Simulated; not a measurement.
What does this script print? It uses the program's Python interface.

Script `bete_soc.py`:
```python
"""What spin-orbit coupling does to the bands of BeTe."""

import dft as az


def main() -> None:
    cell = (
        az.Lattice.of((3.9966, 0.0, 0.0), (-1.9983, 3.4612, 0.0), (0.0, 0.0, 6.5868))
        .atom("Be", (2 / 3, 1 / 3, 0.5004))
        .atom("Be", (1 / 3, 2 / 3, 0.0004))
        .atom("Te", (2 / 3, 1 / 3, 0.8746))
        .atom("Te", (1 / 3, 2 / 3, 0.3746))
    )

    model = (
        cell.calculation()
        .kpoints(mesh=(6, 6, 3))
        .basis(510)
        .functional("LDA")
        .occupations("gaussian", width=0.05)
        .band_table()
    )
    for label, variant in (("scalar-relativistic", model), ("spin-orbit", model.spin(soc=True))):
        data = variant.run(threads=1, pin="off").report
        zero = data["band_edges_ev"][0] if data.get("band_edges_ev") else data["fermi_energy_ev"]
        near = [round(e - zero, 3) for e in data["eigenvalues_ev"][0] if abs(e - zero) < 4]
        print(label)
        print("  band edges (eV):", [round(e, 3) for e in data.get("band_edges_ev") or []] or "none reported")
        print("  levels at k =", data["kpoints_frac"][0], "within 4 eV of the zero:", near)


if __name__ == "__main__":
    main()
```

```console
$ python bete_soc.py
DeckWarning: 8 symmetry operations that the atoms keep within the bar at which the run's group was sought (crystal.symmetry.tolerance 1.0e-5, or twice it) were not taken beside the 4 unitary ones that the detection took (of a slab, those that keep its plane). If the more symmetric cell is meant, write the vectors of [...]
scalar-relativistic
  band edges (eV): [6.972, 9.171]
  levels at k = [0.0, 0.0, 0.0] within 4 eV of the zero: [-1.196, -1.196, -0.159, -0.0, 0.0, 2.689, 3.386, 3.399, 3.399]
spin-orbit
  band edges (eV): [7.285, 9.171]
  levels at k = [0.0, 0.0, 0.0] within 4 eV of the zero: [-1.778, -1.778, -1.268, -1.268, -1.048, -1.048, -0.113, -0.113, -0.0, 0.0, 2.38, 2.38, 3.066, 3.066, 3.094, 3.094, 3.094, 3.094]
```
(Warnings from the package without file and line, shortened.)

Reading the output:
- The computed bands are complete only to about 2.2 eV above the Fermi level.
- This cell is a computed structure, which may not be the phase found in nature.
- Levels are Kohn-Sham eigenvalues on this mesh.
- With spin-orbit coupling each level holds one electron and, with inversion or at time-reversal points, comes in pairs; a window in energy can cut a split set.
- The whole script took 18 s on 1 thread of Intel(R) Xeon(R) 6975P-C (Granite Rapids), with other jobs on the host, peak memory 0.69 GiB.

(Lines on the test bed's own set-up are left out of the output.)
